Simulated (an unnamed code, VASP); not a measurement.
# One calculation of ZnF2, two programs

```
Zn F
1.0
     4.70480    0.00000    0.00000
     0.00000    4.70480    0.00000
     0.00000    0.00000    3.13380
Zn F
2 4
Direct
  0.50345 0.50940 0.51549
  0.99657 0.00611 0.99459
  0.81194 0.20049 0.51529
  0.70656 0.69951 0.98923
  0.19875 0.79981 0.49218
  0.29703 0.30581 0.00567
```

Change from the starting cell: atoms moved at random, drawn with an rms of 0.05 Å.

Alike in both runs: task single point; functional PBE; k mesh 6 × 6 × 9; occupations fermi-dirac, width 0.05 eV; no spin polarisation.

|  | VASP | unnamed code |
| --- | --- | --- |
| version | VASP 6.6.1 | unnamed code |
| potentials or method | VASP PAW PBE potentials, release 64 (Zn, F) | unnamed-code PAW |
| plane-wave cutoff (eV) | 520 | 420 |
| valence electrons in the cell | 52 | 52 |

|  | VASP | unnamed code | unnamed code less VASP |
| --- | --- | --- | --- |
| gap on the k mesh at the Fermi level (eV) | 3.42 | 3.50 | +0.077 |
| least direct gap on the mesh (eV) | 3.42 | 3.50 | +0.077 |
| pressure (GPa) | 6.9 | 6.3 | -0.66 |
| largest component of the traceless stress (GPa) | 0.97 | 0.85 | -0.125 |
| rms of the force components (eV/Å) | 0.309 | 0.290 | -0.0186 |

Atom by atom the forces differ by 0.021 eV/Å (rms over components).

Caveats: an odd mesh through Γ misses points on the zone boundary, where band edges often lie (VASP); odd divisions of the mesh miss points on the zone boundary, where band edges often lie, so the gap on the mesh can be too wide (unnamed code); the pressure holds a Pulay correction of +0.8 GPa for the finite cutoff (unnamed code).

Time and hardware:

|  | VASP | unnamed code |
| --- | --- | --- |
| wall time | not given | 15 s |
| run on | 1 core | 2 threads |
| processor | Intel Xeon Platinum 8488C (Sapphire Rapids) | AMD EPYC 7B13 (Zen 3) |
| launch command | `mpirun -np 1 vasp_std > vasp.out` | `dft run input.yaml --threads 2 --pin off --max-ram 5120MiB --backend cpu --events-out ev --progress --plain --runs-dir out` |

Each time is that of a single run on a host shared with other jobs, which can slow it. A time includes anything else that the run computed. The unnamed code was a development build. These times show the scale of the cost.
